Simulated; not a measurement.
## ScCu: what the smearing entropy tells about the Fermi level

The calculation used DFT PBE, scalar-relativistic, plane waves, PAW.

```
Sc Cu
1.0
     3.25600    0.00000    0.00000
     0.00000    3.25600    0.00000
     0.00000    0.00000    3.25600
Sc Cu
1 1
Cartesian
  1.6280 1.6280 1.6280
  0.0000 0.0000 0.0000
```

The plane-wave cutoff is 420 eV, the Γ-centred k-mesh is 14×14×14 and the spin treatment is unpolarised.

The same metal under several smearings of width σ, on one mesh. F is the free energy, TS the smearing's entropy term for the cell of 2 atoms, and E = F + TS. Gaussian occupations are ½ erfc[(ε − μ)/σ], and N counts both spins.

| rule | σ (eV) | F − F(narrowest) (meV/atom) | TS (meV/cell) |
| --- | --- | --- | --- |
| Fermi–Dirac | 0.02 | -0.507 | 1.708 |
| Fermi–Dirac | 0.05 | -2.708 | 10.866 |
| Gaussian | 0.01 | 0.000 | 0.167 |
| Gaussian | 0.1 | -1.640 | 6.195 |
| Gaussian | 0.5 | -48.376 | 211.295 |

For a density of states N (both spins) that is flat over the smeared range, TS = Nσ²/2 (Gaussian) and (π²/3)Nσ² (Fermi–Dirac). What N does each run give?

```tsv
rule	σ (eV)	N (states/eV a cell)
Fermi–Dirac	0.02	1.30
Fermi–Dirac	0.05	1.32
Gaussian	0.01	3.35
Gaussian	0.1	1.24
Gaussian	0.5	1.69
```

Equal entropy needs σ_Gauss = π√(2/3) σ_FD = 2.57 σ_FD, so a Fermi–Dirac width acts like a Gaussian one 2.57 times as large. At moderate widths N lies between 1.24 and 1.32, nearly constant, so the density of states is smooth near the Fermi level and the mesh resolves it. At the narrowest widths only the few mesh levels within σ of μ count, so N can scatter there.

To second order F = E0 − TS/2 and E = E0 + TS/2. How well does E0 = (E + F)/2 undo the smearing?

```tsv
rule	σ (eV)	F − E0(narrowest) (meV/atom)	(E + F)/2 − E0(narrowest) (meV/atom)
Fermi–Dirac	0.02	-0.55	-0.12
Fermi–Dirac	0.05	-2.75	-0.03
Gaussian	0.01	-0.04	0.00
Gaussian	0.1	-1.68	-0.13
Gaussian	0.5	-48.42	4.41
```

At Fermi–Dirac 0.05 eV the free energy is off by -2.75 meV/atom and the mean by -0.03. What remains is of order σ⁴ plus the mesh error of the narrowest run, which is no exact reference. Forces and stress are derivatives of F, not of E0, so they keep the σ² error.

8 further runs of this set aren't shown, and 1 didn't finish or converge.

Run times: 5 timed runs behind this (PBE single point; inputs of 2 atoms) took 1.5 to 1.8 s of wall time each (median 1.6 s), on 2 threads (processor not recorded). The program was a development build.
